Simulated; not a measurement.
Au under changes of volume

One of the cells (19.549 Å³/atom); the others are scaled copies at fixed shape and fractional positions:

```
CELL_PARAMETERS angstrom
2.81549 0.00000 0.00000
-0.01296 2.82018 0.00000
-1.13789 -1.18541 4.92401
ATOMIC_POSITIONS crystal
Au 0.67286 0.66596 0.27405
Au 0.32714 0.33404 0.72594
```

This isn't the form of Au at room conditions, which is fcc.

* Program: an electronic-structure code
* Functional: r2SCAN
* Potentials or basis: all-electron LAPW, scalar-relativistic
* Cutoff: 280 eV (chosen from the basis error)
* Basis error allowed: 0.001 eV/atom
* k mesh: 10 × 10 × 6
* Occupations: fermi-dirac, width 0.05 eV
* Spin: no spin polarisation

| volume (Å³/atom) | energy over the lowest point (meV/atom) | pressure (GPa) | largest force (eV/Å) |
| --- | --- | --- | --- |
| 18.376 | 6.18 | 4.2 | 0.077 |
| 18.767 | 0.00 | 1.0 | 0.055 |
| 19.158 | 0.97 | -1.7 | 0.044 |
| 19.549 | 8.15 | -4.1 | 0.046 |
| 19.940 | 20.72 | -6.2 | 0.057 |
| 20.331 | ? | ? | ? |
| 20.722 | 59.20 | -9.5 | 0.083 |

Problem. What does the run at 20.331 Å³/atom give?

Solution. Energy over the lowest point 37.93 meV/atom; pressure -7.9 GPa; largest force 0.070 eV/Å.

Worked out: A Birch-Murnaghan fit of order 3 (a polynomial in V^(-2/3)) to the other rows has its minimum at 18.90 Å³/atom with B0 = V·E''(V) = 135 GPa and B' = 5.8 at fixed shape and positions, which overstates the stiffness. It gives 37.95 meV/atom at 20.331 Å³/atom, against the run's 37.93, and -dE/dV = -7.9 GPa, against -7.9.

Energies are extrapolated to zero smearing.

Time and hardware: 7 timed runs behind this (r2SCAN single point; inputs of 2 atoms) took 3 to 3.9 min of wall time each (median 3.5 min), on one thread of AMD EPYC 7R43 (Zen 3). Launch command: `dft run input.yaml --threads 1 --pin off --max-ram 3072MiB --backend cpu --events-out ev --progress --plain --runs-dir out`. The hosts were shared with other jobs. The program was a development build.
